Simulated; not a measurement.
**LaBi under changes of volume**

One of the cells (35.368 Å³/atom); the others are scaled copies at fixed shape and fractional positions:

```
CELL_PARAMETERS angstrom
0.00000 3.28250 3.28250
3.28250 0.00000 3.28250
3.28250 3.28250 0.00000
ATOMIC_POSITIONS crystal
Bi 0.50000 0.50000 0.50000
La 0.00000 0.00000 0.00000
```

```yaml
Program: an electronic-structure code
Functional: PBEsol
Potentials_or_basis: built-in PAW earlier set
Cutoff: "600 eV (not typed: the program's choice for these potentials)"
k_mesh: 7 × 7 × 7
Occupations: fermi-dirac, width 0.05 eV
Spin: no spin polarisation
```

```tsv
volume (Å³/atom)	energy over the lowest point (meV/atom)	pressure (GPa)
33.246	?	?
33.954	8.91	2.2
34.661	1.87	1.0
35.368	0.00	-0.1
36.076	2.78	-1.1
36.783	9.72	-2.0
37.490	20.40	-2.8
```

What does the run at 33.246 Å³/atom give?

Energy over the lowest point 21.71 meV/atom; pressure 3.6 GPa.

Worked out: A Birch-Murnaghan fit of order 3 (a polynomial in V^(-2/3)) to the other rows has its minimum at 35.29 Å³/atom with B0 = V·E''(V) = 53 GPa and B' = 4.4. It gives 21.74 meV/atom at 33.246 Å³/atom, against the run's 21.71, and -dE/dV = 3.6 GPa, against 3.6.

Energies are extrapolated to zero smearing.

Caveats: the PAW data sets come from PBE, with cores solved anew for the run's functional, which leaves a small shift of forces and pressure.

Time and hardware: 7 timed runs behind this (PBEsol single point; inputs of 2 atoms) took 2.2 to 3 s of wall time each (median 2.8 s), on 2 threads of Arm Neoverse V1. Launch command: `dft run input.yaml --threads 2 --pin off --max-ram 5632MiB --backend cpu --events-out ev --progress --plain --runs-dir out`. The hosts were shared, so the times are rough. The program was a development build.
